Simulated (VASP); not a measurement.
# ZrO2 (Fm-3m) in VASP: molecular dynamics with PBE+D3(BJ)

Aim: the molecular dynamics of ZrO2 with PBE+D3(BJ).

Everything below comes from runs of VASP 6.6.1. Logs are shortened: lines on timing, memory, paths and dates and some standing lists are left out, and cuts for length are marked.

### Step 1. The cell of the first run

It takes space group Fm-3m (No. 225, cubic). The conventional cell has a = 5.006 Å, b = 5.006 Å, c = 5.006 Å, α = 90.00°, β = 90.00°, γ = 90.00°. Within 2.9 Å of Zr (site symmetry m-3m) lie 8 O at 2.17 Å. O (site symmetry -43m) has 4 Zr at 2.17 Å and 6 O at 2.50 Å within 2.9 Å.

### Step 2. Molecular dynamics, PBE+D3(BJ)

File INCAR:

```
PREC     = Normal         # precision mode
ENCUT    = 440            # plane-wave cutoff, eV
EDIFF    = 1E-5           # SCF threshold, eV
ISMEAR   = -1             # smearing method
SIGMA    = 0.17           # smearing width, eV
LREAL    = False          # projectors in reciprocal space
LASPH    = True           # aspherical terms in the spheres
NELM     = 120            # most SCF steps
ALGO     = Normal         # electronic algorithm
ISIF     = 2              # what is computed and relaxed
LWAVE    = False          # write WAVECAR
LCHARG   = False          # write CHGCAR
GGA      = PE             # functional
IVDW     = 12             # dispersion correction
IBRION   = 0              # ionic algorithm
NSW      = 40             # ionic steps
POTIM    = 1.0            # step
TEBEG    = 2000.0       
TEEND    = 2000.0       
ISYM     = 0            
NELMIN   = 4            
RANDOM_SEED= 403805 0 0   
MDALGO   = 3            
LANGEVIN_GAMMA= 20 20        
GGA_COMPAT= False        
MAXMIX   = 40
```

File KPOINTS:

```
regular mesh
0
Gamma
  2 2 2
```

File POSCAR:

```
ZrO2
1.0
    5.0057520000      0.0000000000      0.0000000000
    0.0000000000      5.0057520000      0.0000000000
    0.0000000000      0.0000000000      5.0057520000
Zr O
4 8
Direct
    0.0000000000      0.0000000000      0.0000000000
    0.5000000000      0.5000000000      0.0000000000
    0.5000000000      0.0000000000      0.5000000000
    0.0000000000      0.5000000000      0.5000000000
    0.2500000000      0.2500000000      0.2500000000
    0.7500000000      0.7500000000      0.7500000000
    0.7500000000      0.7500000000      0.2500000000
    0.2500000000      0.2500000000      0.7500000000
    0.7500000000      0.2500000000      0.7500000000
    0.2500000000      0.7500000000      0.2500000000
    0.2500000000      0.7500000000      0.7500000000
    0.7500000000      0.2500000000      0.2500000000
```

Potentials or basis: VASP PAW PBE potentials, release 64 (Zr_sv, O).

Command:

```
cat potpaw_PBE.64/Zr_sv/POTCAR potpaw_PBE.64/O/POTCAR > POTCAR
mpirun -np 1 vasp_std > vasp.out
```

OUTCAR:

```text
PREC = Normal
   ENCUT = 440
   EDIFF = 1E-5
   ISMEAR = -1
   LREAL = False
   LASPH = True
   NELM = 120
   ISIF = 2
   GGA = PE
   IVDW = 12
   IBRION = 0
   NSW = 40
   POTIM = 1.0
   TEBEG = 2000.0
   ISYM = 0
   NELMIN = 4
 IVDW          = 12

 ion  position               nearest neighbor table
   1  0.000  0.000  0.000-   5 2.17   6 2.17   7 2.17   8 2.17   9 2.17  10 2.17  11 2.17  12 2.17
                             4 3.54   2 3.54   3 3.54   3 3.54   4 3.54   2 3.54   4 3.54   4 3.54
   2  0.500  0.500  0.000-   5 2.17   6 2.17   7 2.17   8 2.17   9 2.17  10 2.17  11 2.17  12 2.17
                             4 3.54   1 3.54   3 3.54   3 3.54   4 3.54   1 3.54   3 3.54   3 3.54
   3  0.500  0.000  0.500-   5 2.17   6 2.17   7 2.17   8 2.17   9 2.17  10 2.17  11 2.17  12 2.17
                             4 3.54   1 3.54   2 3.54   1 3.54   2 3.54   2 3.54   4 3.54   2 3.54
   4  0.000  0.500  0.500-   5 2.17   6 2.17   7 2.17   8 2.17   9 2.17  10 2.17  11 2.17  12 2.17
                             3 3.54   1 3.54   2 3.54   1 3.54   2 3.54   1 3.54   3 3.54   1 3.54
   5  0.250  0.250  0.250-   1 2.17   2 2.17   3 2.17   4 2.17
   6  0.750  0.750  0.750-   1 2.17   2 2.17   3 2.17   4 2.17
   7  0.750  0.750  0.250-   1 2.17   2 2.17   3 2.17   4 2.17
   8  0.250  0.250  0.750-   1 2.17   2 2.17   3 2.17   4 2.17
   9  0.750  0.250  0.750-   1 2.17   2 2.17   3 2.17   4 2.17
  10  0.250  0.750  0.250-   1 2.17   2 2.17   3 2.17   4 2.17
  11  0.250  0.750  0.750-   1 2.17   2 2.17   3 2.17   4 2.17
  12  0.750  0.250  0.250-   1 2.17   2 2.17   3 2.17   4 2.17

IMPORTANT INFORMATION: All symmetrisations will be switched off!
NOSYMM: (Re-)initialisation of all symmetry stuff for point group C_1.

----------------------------------------------------------------------------------------

                                     Primitive cell

  volume of cell :     125.4319

  direct lattice vectors                    reciprocal lattice vectors
     5.005752000  0.000000000  0.000000000     0.199770184  0.000000000  0.000000000
     0.000000000  5.005752000  0.000000000     0.000000000  0.199770184  0.000000000
     0.000000000  0.000000000  5.005752000     0.000000000  0.000000000  0.199770184

  length of vectors
     5.005752000  5.005752000  5.005752000     0.199770184  0.199770184  0.199770184

  position of ions in fractional coordinates (direct lattice)
     0.000000000  0.000000000  0.000000000
     0.500000000  0.500000000  0.000000000
     0.500000000  0.000000000  0.500000000
     0.000000000  0.500000000  0.500000000
     0.250000000  0.250000000  0.250000000
     0.750000000  0.750000000  0.750000000
     0.750000000  0.750000000  0.250000000
     0.250000000  0.250000000  0.750000000
     0.750000000  0.250000000  0.750000000
     0.250000000  0.750000000  0.250000000
     0.250000000  0.750000000  0.750000000
     0.750000000  0.250000000  0.250000000

  ion indices of the primitive-cell ions
   primitive index   ion index
                 1           1
                 2           2
                 3           3
                 4           4
                 5           5
                 6           6
                 7           7
                 8           8
                 9           9
                10          10
                11          11
                12          12

----------------------------------------------------------------------------------------

 KPOINTS: regular mesh

Automatic generation of k-mesh.
 Grid dimensions read from file:
 generate k-points for:    2    2    2

 Generating k-lattice:

  Cartesian coordinates                     Fractional coordinates (reciprocal lattice)
     0.099885092  0.000000000  0.000000000     0.500000000  0.000000000  0.000000000
     0.000000000  0.099885092  0.000000000     0.000000000  0.500000000  0.000000000
     0.000000000  0.000000000  0.099885092     0.000000000  0.000000000  0.500000000

  Length of vectors
     0.099885092  0.099885092  0.099885092

  Shift w.r.t. Gamma in fractional coordinates (k-lattice)
     0.000000000  0.000000000  0.000000000

 Subroutine IBZKPT returns following result:
 ===========================================

 Found      8 irreducible k-points:

 Following reciprocal coordinates:
            Coordinates               Weight
  0.000000  0.000000  0.000000      1.000000
  0.500000  0.000000  0.000000      1.000000
  0.000000  0.500000  0.000000      1.000000
  0.000000  0.000000  0.500000      1.000000
  0.500000  0.500000  0.000000      1.000000
  0.000000  0.500000  0.500000      1.000000
  0.500000  0.000000  0.500000      1.000000
  0.500000  0.500000  0.500000      1.000000
   k-points           NKPTS =      8   k-points in BZ     NKDIM =      8   number of bands    NBANDS=     57
   number of dos      NEDOS =    301   number of ions     NIONS =     12
   total plane-waves  NPLWV =  21952
   dimension x,y,z NGX =    28 NGY =   28 NGZ =   28
   dimension x,y,z NGXF=    56 NGYF=   56 NGZF=   56
   ions per type =               4   8
   NGX,Y,Z   is equivalent  to a cutoff of   9.30,  9.30,  9.30 a.u.
   NGXF,Y,Z  is equivalent  to a cutoff of  18.60, 18.60, 18.60 a.u.
 SYSTEM =  unknown system
   PREC   = normal    normal or accurate (medium, high low for compatibility)
   ISTART =      0    job   : 0-new  1-cont  2-samecut
   ICHARG =      2    charge: 1-file 2-atom 10-const
   ISPIN  =      1    spin polarized calculation?
   LNONCOLLINEAR =      F non collinear calculations
   LSORBIT =      F    spin-orbit coupling
   LASPH  =      T    aspherical Exc in radial PAW
   ENCUT  =  440.0 eV  32.34 Ry    5.69 a.u.   8.56  8.56  8.56*2*pi/ulx,y,z
   NELM   =    120;   NELMIN=  4; NELMDL= -5     # of ELM steps
   EDIFF  = 0.1E-04   stopping-criterion for ELM
   LREAL  =      F    real-space projection
   EDIFFG = 0.1E-03   stopping-criterion for IOM
   NSW    =     40    number of steps for IOM
   IBRION =      0    ionic relax: 0-MD 1-quasi-New 2-CG
   NFREE  =      0    steps in history (QN), initial steepest desc. (CG)
   ISIF   =      2    stress and relaxation
   ISYM   =      0    0-nonsym 1-usesym 2-fastsym
   POTIM  = 1.0000    time-step for ionic-motion
   TEBEG  = 2000.0;   TEEND  =2000.0 temperature during run
   PSTRESS=    0.0 pullay stress
   NELECT =      96.0000    total number of electrons
   NUPDOWN=      -1.0000    fix difference up-down
   EMIN   =  10.00;   EMAX   =-10.00  energy-range for DOS
   EFERMI =   0.00;   METHOD = LEGACY
   ISMEAR =    -1;   SIGMA  =   0.17  broadening in eV -4-tet -1-fermi 0-gaus
   EFERMI_NEDOS =   21; number of points for ismear=-14 and -15
   IALGO  =     38    algorithm
   IMIX   =      4    mixing-type and parameters
     AMIX     =   0.40;   BMIX     =  1.00
     AMIX_MAG =   1.60;   BMIX_MAG =  1.00
  volume/ion in A,a.u.               =      10.45        70.54
  Fermi-wavevector in a.u.,A,eV,Ry     =   1.497485  2.829837 30.510552  2.242462
  Thomas-Fermi vector in A             =   2.609367
   LORBIT       =      0    0 simple, 1 ext, 2 COOP (PROOUT), +10 PAW based schemes
   GGA     = PE    functional components
   LHFCALC =     F    Hartree Fock is set to
   AEXX    =    0.0000 exact exchange contribution
   IVDW    =    12    specifies the selected vdW correction
   LEPSILON=     F    determine dielectric tensor
   LRPA    =     F    only Hartree local field effects (RPA)
 molecular dynamics for ions
 non-spin polarized calculation
  energy-cutoff  :      440.00
  volume of cell :      125.43
 maximum number of plane-waves:      2666
   NGX = 17   NGY = 17   NGZ = 17

--------------------------------------- Ionic step        1  -------------------------------------------

 number of electron      96.0000232 magnetization

 Free energy of the ion-electron system (eV)
  ---------------------------------------------------
  ext. energy  EPLUGINS =         0.00000000
  ---------------------------------------------------
  free energy    TOTEN  =      -113.52723168 eV

  energy without entropy =     -113.52705483  energy(sigma->0) =     -113.52714326

------------------------ aborting loop because EDIFF is reached ----------------------------------------

 Edisp (eV)   -3.37601

 E8    (eV) :    -1.4439

  FORCE on cell =-STRESS in cart. coord.  units (eV):
  Direction    XX          YY          ZZ          XY          YZ          ZX
  --------------------------------------------------------------------------------------
  -------------------------------------------------------------------------------------
  Total       9.79705     9.79707     9.79693     0.00002     0.00001    -0.00004
  in kB     125.14056   125.14071   125.13900     0.00020     0.00018    -0.00051
  external pressure =      125.14 kB  Pullay stress =        0.00 kB
[... 153 lines left out ...]
  ENERGY OF THE ELECTRON-ION-THERMOSTAT SYSTEM (eV)
  ---------------------------------------------------
% ion-electron   TOTEN  =      -116.823738  see above
  kinetic energy EKIN   =         2.472585
  kin. lattice  EKIN_LAT=         0.000000  (temperature 1594.05 K)
  nose potential ES     =         0.000000
  nose kinetic   EPS    =         0.000000
  ---------------------------------------------------
  total energy   ETOTAL =      -114.351153 eV

[... ionic steps 4 to 37 ...]

--------------------------------------- Ionic step       38  -------------------------------------------

 number of electron      95.9999995 magnetization

------------------------ aborting loop because EDIFF is reached ----------------------------------------

 Edisp (eV)   -3.38076

 E8    (eV) :    -1.4470
[... 101 lines left out ...]
  ENERGY OF THE ELECTRON-ION-THERMOSTAT SYSTEM (eV)
  ---------------------------------------------------
% ion-electron   TOTEN  =      -115.243444  see above
  kinetic energy EKIN   =         3.198755
  kin. lattice  EKIN_LAT=         0.000000  (temperature 2062.21 K)
  nose potential ES     =         0.000000
  nose kinetic   EPS    =         0.000000
  ---------------------------------------------------
  total energy   ETOTAL =      -112.044689 eV

--------------------------------------- Ionic step       40  -------------------------------------------

 number of electron      96.0000012 magnetization

 Free energy of the ion-electron system (eV)
  ---------------------------------------------------
  ext. energy  EPLUGINS =         0.00000000
  ---------------------------------------------------
  free energy    TOTEN  =      -111.86821074 eV

  energy without entropy =     -111.86813121  energy(sigma->0) =     -111.86817097

 E-fermi :   9.4141     XC(G=0): -12.0369

 val. band max:        7.4565060611   @ k =   0.0000   0.5000   0.0000
 cond. band min:      11.1777698740   @ k =   0.0000   0.5000   0.5000
 fundamental gap:      3.7212638129
 Fermi energy:         9.4141364738

 k-point     1 :       0.0000    0.0000    0.0000
  band No.  band energies     occupation
      1     -40.1152      2.00000
      2     -39.9050      2.00000
      3     -39.8232      2.00000
      4     -39.5320      2.00000
      5     -18.9359      2.00000
      6     -18.8397      2.00000
[... 518 lines left out ...]
  ENERGY OF THE ELECTRON-ION-THERMOSTAT SYSTEM (eV)
  ---------------------------------------------------
% ion-electron   TOTEN  =      -115.249192  see above
  kinetic energy EKIN   =         3.164407
  kin. lattice  EKIN_LAT=         0.000000  (temperature 2040.07 K)
  nose potential ES     =         0.000000
  nose kinetic   EPS    =         0.000000
  ---------------------------------------------------
  total energy   ETOTAL =      -112.084785 eV
```

Wall time 6.9 min (1 thread of AMD EPYC 9R45 (Zen 5), shared host); peak memory 0.21 GiB.

Results:

```yaml
Dispersion_energy_per_atom: -0.282 eV
```

Step by step:
```csv
step,potential energy change (eV),largest force (eV/Å),pressure (GPa),volume (Å³),temperature (K)
1,0.0000,0.0002,12.51,125.43,1983
2,0.0207,0.4080,12.49,125.43,1815
3,0.0795,0.7975,12.72,125.43,1594
4,0.1738,1.1597,13.06,125.43,1439
5,0.2888,1.4926,13.45,125.43,1403
6,0.4340,1.8657,13.90,125.43,1379
7,0.5937,2.2826,14.44,125.43,1287
8,0.7540,2.6176,15.04,125.43,1268
9,0.9083,2.9901,15.66,125.43,1346
10,1.0689,3.3671,16.34,125.43,1337
11,1.2275,3.7338,17.02,125.43,1295
12,1.3789,4.1056,17.73,125.43,1308
13,1.5089,4.4144,18.44,125.43,1350
14,1.6406,4.7250,19.15,125.43,1344
15,1.7428,4.9575,19.83,125.43,1298
16,1.8153,5.1592,20.46,125.43,1220
17,1.8514,5.2948,20.97,125.43,1201
18,1.8785,5.4332,21.49,125.43,1272
19,1.8881,5.5080,21.94,125.43,1266
20,1.8741,5.4926,22.26,125.43,1181
21,1.8500,5.3736,22.50,125.43,1175
22,1.8036,5.1571,22.67,125.43,1230
23,1.7736,4.9521,22.90,125.43,1342
24,1.7377,4.6297,23.09,125.43,1507
25,1.7034,4.2292,23.28,125.43,1686
26,1.6845,3.8154,23.50,125.43,1810
27,1.7048,3.7692,23.73,125.43,1876
28,1.7572,4.3557,24.01,125.43,1870
29,1.7920,4.8468,24.14,125.43,1857
30,1.8165,5.2264,24.22,125.43,1805
31,1.8212,5.5053,24.17,125.43,1876
32,1.8423,5.6003,24.11,125.43,1998
33,1.8475,5.4844,24.00,125.43,1966
34,1.8271,5.1281,23.77,125.43,1895
35,1.8048,4.7059,23.59,125.43,1759
36,1.7913,4.2097,23.49,125.43,1753
37,1.7634,3.6953,23.33,125.43,1868
38,1.6977,3.6030,23.02,125.43,2017
39,1.6598,3.5282,22.84,125.43,2062
40,1.6541,3.5005,22.72,125.43,2040
```

Caveat: the k points lie up to 0.63 Å⁻¹ apart; the cutoff is under 1.25 times the usual one of these potentials, so pressure, stress and relaxed cells hold a basis-set (Pulay) error.
